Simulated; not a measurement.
# BAs: the change of energy above lowest point with volume scale

Results calculated with an electronic-structure code, not measured. Free energy against uniform scaling of the volume at fixed shape and fractions; periodic cell, basis, potentials, k mesh and filling as listed.

The cell before it is scaled or strained (space group P6_3mc, No. 186):
```
BAs
1.0
      3.3909     0.0000     0.0000
     -1.6955     2.9366     0.0000
      0.0000     0.0000     5.6095
B As
2 2
Direct
  0.33333 0.66667 0.37468
  0.66667 0.33333 0.87468
  0.33333 0.66667 0.00032
  0.66667 0.33333 0.50032
```

Settings of every row: functional LDA; dispersion none; potentials PAW; wave cutoff 571.44 eV; density cutoff 2285.8 eV; k mesh 6x6x4; k shift 0x0x0; occupations fixed; smearing width 0 eV; spin none.

Limits: the cell comes from a prototype or a list of computed structures and needn't be the stable phase.

```
row  volume scale  V (Å³/atom)  energy above lowest point (meV/atom)
  1           0.9       12.568                                  16.7
  2         0.925       12.917                                   3.6
  3          0.95       13.266                                     0
  4         0.975       13.615                                   4.8
  5             1       13.964                                     ?
  6         1.025       14.314                                  35.6
  7          1.05       14.663                                  59.8
  8         1.075       15.012                                  88.8
  9           1.1       15.361                                 122.1
```

Question: what energy above lowest point should row 5 give?

Worked fit of energy above lowest point. Take u = (V_r/V)^(2/3) − 1 with V_r = 13.965 Å³ an atom, which is twice the finite (Eulerian) strain; such expansions in the strain, on which the Birch-Murnaghan equation of state is built, carry the rest volume and the bulk modulus. The shown rows have u = 0.07279, 0.05338, 0.03483, 0.01707, -0.01632, -0.03199, -0.04705, -0.06154. Least squares give energy above lowest point = 17.04 − 931.5 × u + 12667 × u² + 956 × u³ meV/atom; a parabola predicts inner rows, each left out in turn, worse (root mean square 0.085 against 0.043 meV/atom). All shown rows lie on it to the printed digit. Its lowest point lies at u = 0.0366, or V = 13.23 Å³ an atom, and the curvature there gives the bulk modulus at fixed shape and fractions, B = (4/9)(1 + u)² E″(u)/V = 148 GPa. Letting shape and atoms relax would as a rule lower it, by much in layered, chain or molecular crystals. The withheld row has u = 5e-05, so the fit gives 17.04 − 931.5 × (5e-05) + 12667 × (5e-05)² + 956 × (5e-05)³ = 17.0 meV/atom.

The calculation gave 17 meV/atom. The fit meets it to the printed digit.

Time and hardware: 9 timed runs behind this (inputs of 4 atoms) needed 2.1 to 2.5 s of wall time each (median 2.3 s), on one thread of Arm Neoverse V2. The hosts were shared, and the program was a development build.
